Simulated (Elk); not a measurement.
Files that Elk wrote for TiS$_{2}$, in atomic units. Computed with Elk 11.2.3 with local patches, DFT, PBE, all-electron APW+lo, Dirac cores, scalar-relativistic bands.

```xyz
3
Lattice="2.9666 -1.7134 0.0000 2.9666 1.7134 0.0000 -1.9085 0.0000 8.5105" Properties=species:S:1:pos:R:3 pbc="T T T"
Ti    0.0000    0.0000    0.0000
S     1.9772    0.0000    1.4023
S     2.0475    0.0000    7.1082
```

The cell is the one relaxed in the Materials Project (mp-558110), not relaxed further here; entries there can be hypothetical.

Numerical set-up: a Γ-centred 11×11×4 k mesh, Fermi–Dirac smearing of 0.0272 eV, R·Kmax = 8 on the mean sphere radius, lmax = 10, no spin polarisation; Elk's stock basis has no local orbital for empty d or f shells, so empty levels can lie too high; no run of a second program bears this one out, and levels, gaps and moments can depend on Elk's basis and start.

LINENGY.OUT

```
Species : 1 (Ti), atom : 1
 APW functions :
  l = 0, energy derivative = 0 :   0.1500000000    
  l = 1, energy derivative = 0 :   0.1500000000    
  l = 2, energy derivative = 0 :   0.1500000000    
  l = 3, energy derivative = 0 :   0.1500000000    
  l = 4, energy derivative = 0 :   0.1500000000    
  l = 5, energy derivative = 0 :   0.1500000000    
  l = 6, energy derivative = 0 :   0.1500000000    
  l = 7, energy derivative = 0 :   0.1500000000    
  l = 8, energy derivative = 0 :   0.1500000000    
  l = 9, energy derivative = 0 :   0.1500000000    
  l = 10, energy derivative = 0 :   0.1500000000    
 local-orbital functions :
  l.o. = 1, l = 0, energy derivative = 0 :   0.1500000000    
  l.o. = 1, l = 0, energy derivative = 1 :   0.1500000000    
  l.o. = 2, l = 1, energy derivative = 0 :   0.1500000000    
  l.o. = 2, l = 1, energy derivative = 1 :   0.1500000000    
  l.o. = 3, l = 2, energy derivative = 0 :   0.1500000000    
  l.o. = 3, l = 2, energy derivative = 1 :   0.1500000000    
  l.o. = 4, l = 0, energy derivative = 0 :   0.1500000000    
  l.o. = 4, l = 0, energy derivative = 0 :   -2.049721263    
  l.o. = 5, l = 1, energy derivative = 0 :   0.1500000000    
  l.o. = 5, l = 1, energy derivative = 0 :   -1.167789854    
  l.o. = 6, l = 2, energy derivative = 0 :   0.1500000000    
  l.o. = 6, l = 2, energy derivative = 1 :   0.1500000000    
  l.o. = 6, l = 2, energy derivative = 2 :   0.1500000000    
Species : 2 (S), atom : 1
 APW functions :
  l = 0, energy derivative = 0 :   0.1500000000    
  l = 1, energy derivative = 0 :   0.1500000000    
  l = 2, energy derivative = 0 :   0.1500000000    
  l = 3, energy derivative = 0 :   0.1500000000    
  l = 4, energy derivative = 0 :   0.1500000000    
  l = 5, energy derivative = 0 :   0.1500000000    
  l = 6, energy derivative = 0 :   0.1500000000    
  l = 7, energy derivative = 0 :   0.1500000000    
  l = 8, energy derivative = 0 :   0.1500000000    
  l = 9, energy derivative = 0 :   0.1500000000    
  l = 10, energy derivative = 0 :   0.1500000000    
 local-orbital functions :
  l.o. = 1, l = 0, energy derivative = 0 :   0.1500000000    
  l.o. = 1, l = 0, energy derivative = 1 :   0.1500000000    
  l.o. = 2, l = 1, energy derivative = 0 :   0.1500000000    
  l.o. = 2, l = 1, energy derivative = 1 :   0.1500000000    
  l.o. = 3, l = 0, energy derivative = 0 :   0.1500000000    
  l.o. = 3, l = 0, energy derivative = 0 :  -0.5490418643E-01
Species : 2 (S), atom : 2
 APW functions :
  l = 0, energy derivative = 0 :   0.1500000000    
  l = 1, energy derivative = 0 :   0.1500000000    
  l = 2, energy derivative = 0 :   0.1500000000    
  l = 3, energy derivative = 0 :   0.1500000000    
  l = 4, energy derivative = 0 :   0.1500000000    
  l = 5, energy derivative = 0 :   0.1500000000    
  l = 6, energy derivative = 0 :   0.1500000000    
  l = 7, energy derivative = 0 :   0.1500000000    
  l = 8, energy derivative = 0 :   0.1500000000    
  l = 9, energy derivative = 0 :   0.1500000000    
  l = 10, energy derivative = 0 :   0.1500000000    
 local-orbital functions :
  l.o. = 1, l = 0, energy derivative = 0 :   0.1500000000    
  l.o. = 1, l = 0, energy derivative = 1 :   0.1500000000    
  l.o. = 2, l = 1, energy derivative = 0 :   0.1500000000    
  l.o. = 2, l = 1, energy derivative = 1 :   0.1500000000    
  l.o. = 3, l = 0, energy derivative = 0 :   0.1500000000    
  l.o. = 3, l = 0, energy derivative = 0 :  -0.5490418643E-01
```

EVALCORE.OUT

```
Species :    1 (Ti), atom :    1
 n =  1, l =  0, k =  1 :   -178.6508705    
 n =  2, l =  0, k =  1 :   -19.49257075    
 n =  2, l =  1, k =  1 :   -16.22710447    
 n =  2, l =  1, k =  2 :   -16.01503808    
Species :    2 (S), atom :    1
 n =  1, l =  0, k =  1 :   -88.09092314    
 n =  2, l =  0, k =  1 :   -7.467398501    
 n =  2, l =  1, k =  1 :   -5.468982446    
 n =  2, l =  1, k =  2 :   -5.422619825    
Species :    2 (S), atom :    2
 n =  1, l =  0, k =  1 :   -88.09092314    
 n =  2, l =  0, k =  1 :   -7.467398501    
 n =  2, l =  1, k =  1 :   -5.468982446    
 n =  2, l =  1, k =  2 :   -5.422619825
```

EFG.OUT

```
(electric field gradient tensor is in Cartesian coordinates)
Species :    1 (Ti), atom :    1
 EFG tensor :
 -0.9169027803E-01  0.3632780250E-16  0.2534008464E-02
  0.3632780250E-16 -0.9384096872E-01 -0.2900195102E-16
  0.2534008464E-02 -0.2900195102E-16  0.1855312467    
 trace :  -0.5273559367E-15
 eigenvalues :
 -0.9384096872E-01 -0.9171343879E-01  0.1855544075    
Species :    2 (S), atom :    1
 EFG tensor :
 -0.1004685925     -0.9231062812E-18  0.1524398576E-02
 -0.9231062812E-18 -0.1018370474     -0.1123782258E-16
  0.1524398576E-02 -0.1123782258E-16  0.2023056398    
 trace :  -0.1387778781E-14
 eigenvalues :
 -0.1018370474     -0.1004762673      0.2023133146    
Species :    2 (S), atom :    2
 EFG tensor :
 -0.1004685925     -0.3965472953E-16  0.1524398576E-02
 -0.3965472953E-16 -0.1018370474     -0.2610594550E-16
  0.1524398576E-02 -0.2610594550E-16  0.2023056398    
 trace :  -0.6106226635E-15
 eigenvalues :
 -0.1018370474     -0.1004762673      0.2023133146
```

Question: Convert the first atom's largest eigenvalue in EFG.OUT to Vzz in SI units.

Answer: Elk prints second derivatives of an electron's potential energy, so Vzz = −(0.1856) × 9.7174×10²¹ V/m² = -1.80×10²¹ V/m².

Question: The reference level, the valence-band top, lies at 0.06819 Ha. How far below it, in eV, is the 2p1/2 level of the first atom?

Answer: 443.42 eV.

The Elk run behind this (3 atoms in its input) took 12 min (wall time) on one thread (processor not recorded).
